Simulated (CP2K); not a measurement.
# PBE/SZV on Te: a test of settings, part 2 of 2

Aim: start from a run with usual settings and see what each changed setting does to the results.

CP2K 2026.2.

## 6. Change: KPOINTS = 7x7x7

run.inp reads:

```
&GLOBAL
 PROJECT run
 RUN_TYPE ENERGY_FORCE
 PRINT_LEVEL LOW
&END GLOBAL
&FORCE_EVAL
 METHOD QS
 STRESS_TENSOR ANALYTICAL
 &DFT
  BASIS_SET_FILE_NAME BASIS_MOLOPT
  POTENTIAL_FILE_NAME GTH_POTENTIALS
  &QS
   EXTRAPOLATION USE_GUESS
  &END QS
  &MGRID
   CUTOFF 350
   REL_CUTOFF 50
  &END MGRID
  &XC
   &XC_FUNCTIONAL PBE
   &END XC_FUNCTIONAL
  &END XC
  &KPOINTS
   SCHEME MONKHORST-PACK 7 7 7
   SYMMETRY F
   FULL_GRID F
  &END KPOINTS
  &SCF
   ADDED_MOS 9
   EPS_SCF 1e-6
   MAX_SCF 80
   &DIAGONALIZATION
   &END DIAGONALIZATION
   &MIXING
    METHOD BROYDEN_MIXING
    ALPHA 0.3
   &END MIXING
   &SMEAR
    METHOD FERMI_DIRAC
    ELECTRONIC_TEMPERATURE [K] 232
   &END SMEAR
   &PRINT
    &ITERATION_INFO
    &END ITERATION_INFO
   &END PRINT
  &END SCF
  &PRINT
   &BAND_STRUCTURE
    FILE_NAME bands.bs
    ADDED_MOS 6
    &KPOINT_SET
     UNITS B_VECTOR
     SPECIAL_POINT 0.00000000 0.00000000 0.00000000
     NPOINTS 0
    &END KPOINT_SET
    &KPOINT_SET
     UNITS B_VECTOR
     SPECIAL_POINT 0.50000000 0.00000000 0.00000000
     NPOINTS 0
    &END KPOINT_SET
    &KPOINT_SET
     UNITS B_VECTOR
     SPECIAL_POINT 0.33333333 0.33333333 0.00000000
     NPOINTS 0
    &END KPOINT_SET
    &KPOINT_SET
     UNITS B_VECTOR
     SPECIAL_POINT 0.00000000 0.00000000 0.50000000
     NPOINTS 0
    &END KPOINT_SET
    &KPOINT_SET
     UNITS B_VECTOR
     SPECIAL_POINT 0.50000000 0.00000000 0.50000000
     NPOINTS 0
    &END KPOINT_SET
    &KPOINT_SET
     UNITS B_VECTOR
     SPECIAL_POINT 0.33333333 0.33333333 0.50000000
     NPOINTS 0
    &END KPOINT_SET
    &KPOINT_SET
     UNITS B_VECTOR
     SPECIAL_POINT 0.33333300 0.33333300 0.47005200
     NPOINTS 0
    &END KPOINT_SET
   &END BAND_STRUCTURE
  &END PRINT
 &END DFT
 &SUBSYS
  &CELL
   A 4.47125769 0.00000000 0.00000000
   B -2.23562885 3.87222275 0.00000000
   C 0.00000000 0.00000000 5.94874704
  &END CELL
  &COORD
   SCALED
   Te 0.26419207 -0.00000000 0.33333333
   Te -0.00000000 0.26419207 0.66666667
   Te 0.73580793 0.73580793 0.00000000
  &END COORD
  &KIND Te
   BASIS_SET SZV-MOLOPT-SR-GTH
   POTENTIAL GTH-PBE
  &END KIND
 &END SUBSYS
 &PRINT
  &STRESS_TENSOR
  &END STRESS_TENSOR
  &FORCES
  &END FORCES
 &END PRINT
&END FORCE_EVAL
```

The run is started by

```console
cp2k.psmp -i run.inp
```

Standard output, cut to the lines that bear on the results:

```text
CP2K| version string:                                       CP2K version 2026.2
[...]
                             - Atoms:                                          3
[...]
                             - Spherical basis functions:                     12
[...]
 Number of electrons:                                                         18
[...]
     1 NoMix/Diag. 0.30E+00    0.5     0.38486170       -24.4229119827 -2.44E+01
[...]
     8 Broy./Diag. 0.30E+00    0.6     0.00000071       -24.3718150136  7.61E-05
  *** SCF run converged in     8 steps ***
[...]
  Overlap energy of the core charge distribution:               0.00000000071409
  Self energy of the core charge distribution:                -52.98476088970233
  Core Hamiltonian energy:                                     11.60240984318232
  Hartree energy:                                              22.55452118646523
  Exchange-correlation energy:                                 -5.54398515427084
  Electronic entropic energy:                                  -0.00000000000509
  Fermi energy:                                                 0.20299759213809
  Total energy:                                               -24.37181501361662
  Total energy (extrapolated to T->0):                        -24.37181501361407
[...]
 ENERGY| Total FORCE_EVAL ( QS ) energy [hartree]            -24.371755239634638
 FORCES| Atomic forces [hartree/bohr]
 FORCES|   Atom     x               y               z               |f|
 FORCES|      1  2.12179754E-02  6.77454947E-08  1.12312392E-08   2.12179754E-02
 FORCES|      2 -1.06089565E-02  1.83753620E-02 -1.41825218E-08   2.12180086E-02
 FORCES|      3 -1.06090452E-02 -1.83754753E-02  2.95360791E-09   2.12181510E-02
 FORCES| Sum    -2.62635184E-08 -4.54902584E-08  2.32529828E-12
 FORCES| Total atomic force                                       5.25274787E-08
 STRESS| Analytical stress tensor [bar]
 STRESS|                        x                   y                   z
 STRESS|      x        8.29088682857E+04  -7.35941314458E-01  -5.81239699878E-03
 STRESS|      y       -7.35941314458E-01   8.29078032627E+04   1.01776797559E-01
 STRESS|      z       -5.81239699878E-03   1.01776797559E-01   1.07269539620E+05
 STRESS| 1/3 Trace                                             9.10287370563E+04
 STRESS| Determinant                                           7.37348518305E+14
[...]
```

Run time: 5.8 s. Hardware: 2 threads of Arm Neoverse N1, shared host; peak memory 0.26 GiB.

Against the reference run the gap moves by 0.00 eV and the energy by -1.1 meV/atom.

## 7. Change: EPS_SCF = 1e-9

run.inp: that of step 6 with these lines changed.

```diff
@@ -23,3 +23,3 @@
   &KPOINTS
-   SCHEME MONKHORST-PACK 7 7 7
+   SCHEME MONKHORST-PACK 5 5 3
    SYMMETRY F
@@ -29,3 +29,3 @@
    ADDED_MOS 9
-   EPS_SCF 1e-6
+   EPS_SCF 1e-9
    MAX_SCF 80
```

The run is started by

```console
cp2k.psmp -i run.inp
```

Standard output, cut to the lines that bear on the results:

```text
CP2K| version string:                                       CP2K version 2026.2
[...]
                             - Atoms:                                          3
[...]
                             - Spherical basis functions:                     12
[...]
 Number of electrons:                                                         18
[...]
     1 NoMix/Diag. 0.30E+00    0.2     0.38655927       -24.4229119827 -2.44E+01
[...]
    15 Broy./Diag. 0.30E+00    0.4     4.0332E-10       -24.3716328545 -5.60E-10
  *** SCF run converged in    15 steps ***
[...]
  Overlap energy of the core charge distribution:               0.00000000071409
  Self energy of the core charge distribution:                -52.98476088970233
  Core Hamiltonian energy:                                     11.60284633561913
  Hartree energy:                                              22.55436644055531
  Exchange-correlation energy:                                 -5.54408474173076
  Electronic entropic energy:                                  -0.00000000000000
  Fermi energy:                                                 0.20251274161222
  Total energy:                                               -24.37163285454456
  Total energy (extrapolated to T->0):                        -24.37163285454456
[...]
 ENERGY| Total FORCE_EVAL ( QS ) energy [hartree]            -24.371632848269581
 FORCES| Atomic forces [hartree/bohr]
 FORCES|   Atom     x               y               z               |f|
 FORCES|      1  2.14593882E-02  6.78729783E-08  1.24590466E-08   2.14593882E-02
 FORCES|      2 -1.07296631E-02  1.85844321E-02 -1.40557098E-08   2.14594218E-02
 FORCES|      3 -1.07297513E-02 -1.85845454E-02  1.59887895E-09   2.14595640E-02
 FORCES| Sum    -2.62303483E-08 -4.54332617E-08  2.21581507E-12
 FORCES| Total atomic force                                       5.24615331E-08
 STRESS| Analytical stress tensor [bar]
 STRESS|                        x                   y                   z
 STRESS|      x        8.34140382303E+04  -7.33560224424E-01  -5.33801323505E-03
 STRESS|      y       -7.33560224424E-01   8.34129705046E+04   1.03031715501E-01
 STRESS|      z       -5.33801323505E-03   1.03031715501E-01   1.06963907366E+05
 STRESS| 1/3 Trace                                             9.12636387002E+04
 STRESS| Determinant                                           7.44234834184E+14
[...]
```

Wall time 6.5 s (2 threads of Arm Neoverse N1, shared host); peak memory 0.25 GiB.

Against the reference run the gap moves by 0.00 eV and the energy by 0.0 meV/atom.

## 8. Change: REL_CUTOFF = 10

run.inp: that of step 7 with these lines changed.

```diff
@@ -16,3 +16,3 @@
    CUTOFF 350
-   REL_CUTOFF 50
+   REL_CUTOFF 10
   &END MGRID
@@ -29,3 +29,3 @@
    ADDED_MOS 9
-   EPS_SCF 1e-9
+   EPS_SCF 1e-6
    MAX_SCF 80
```

The run is started by

```console
cp2k.psmp -i run.inp
```

Standard output, cut to the lines that bear on the results:

```text
CP2K| version string:                                       CP2K version 2026.2
[...]
                             - Atoms:                                          3
[...]
                             - Spherical basis functions:                     12
[...]
 Number of electrons:                                                         18
[...]
     1 NoMix/Diag. 0.30E+00    0.2     0.40154695       -24.4411929476 -2.44E+01
[...]
    11 Broy./Diag. 0.30E+00    0.3     0.00000062       -24.3983323928  4.21E-06
  *** SCF run converged in    11 steps ***
[...]
  Overlap energy of the core charge distribution:               0.00000000071409
  Self energy of the core charge distribution:                -52.98476088970233
  Core Hamiltonian energy:                                     11.60626173454933
  Hartree energy:                                              22.53755922181630
  Exchange-correlation energy:                                 -5.55739246019875
  Electronic entropic energy:                                  -0.00000000000000
  Fermi energy:                                                 0.20398307863266
  Total energy:                                               -24.39833239282137
  Total energy (extrapolated to T->0):                        -24.39833239282137
[...]
 ENERGY| Total FORCE_EVAL ( QS ) energy [hartree]            -24.398330574167716
 FORCES| Atomic forces [hartree/bohr]
 FORCES|   Atom     x               y               z               |f|
 FORCES|      1  1.02487565E-02 -1.02200346E-03 -6.14351618E-04   1.03178936E-02
 FORCES|      2 -6.00955091E-03  8.36471776E-03  6.14280353E-04   1.03179720E-02
 FORCES|      3 -4.54196981E-03 -7.86692737E-03  2.01665935E-08   9.08394386E-03
 FORCES| Sum    -3.02764275E-04 -5.24213065E-04 -5.10984107E-08
 FORCES| Total atomic force                                       6.05363979E-04
 STRESS| Analytical stress tensor [bar]
 STRESS|                        x                   y                   z
 STRESS|      x        1.78509127534E+05  -2.99736405237E+04  -6.57550785313E+02
 STRESS|      y       -2.99736405237E+04   1.43898488270E+05   3.79748983286E+02
 STRESS|      z       -6.57550785313E+02   3.79748983286E+02   1.09584933400E+05
 STRESS| 1/3 Trace                                             1.43997516401E+05
 STRESS| Determinant                                           2.71640320777E+15
[...]
```

It took 4 s on 2 threads of Arm Neoverse N1, shared host; peak memory 0.25 GiB.

Against the reference run the gap moves by +0.21 eV and the energy by -242.2 meV/atom.

## 9. Results

This closing draws on all 2 parts.

| change | ends | gap (eV) | energy (meV/atom) | pressure (GPa) | time |
| --- | --- | --- | --- | --- | --- |
| none | converged | 0.18 | 0 | 9.1 | 4 s |
| ALPHA = 0.6 | converged | 0.00 | 0.0 | 0.0 | 4.1 s |
| CUTOFF = 280 | converged | 0.00 | 0.0 | 0.0 | 3.5 s |
| XC_FUNCTIONAL = PADE | converged | -0.07 | – | -1.9 | 3.4 s |
| KPOINTS = 7x7x7 | converged | 0.00 | -1.1 | 0.0 | 5.8 s |
| EPS_SCF = 1e-9 | converged | 0.00 | 0.0 | 0.0 | 6.5 s |
| REL_CUTOFF = 10 | converged | +0.21 | -242.2 | +5.3 | 4 s |

The first row holds values, the others changes from it. Keys are the program's: temperature in eV (tblite) or K (CP2K), cutoffs in Ry, CUTOFP in Å. Among the numerical settings, REL_CUTOFF = 10 moves the energy most (-242.2 meV/atom). The changed runs test settings; they are no properties of the crystal.
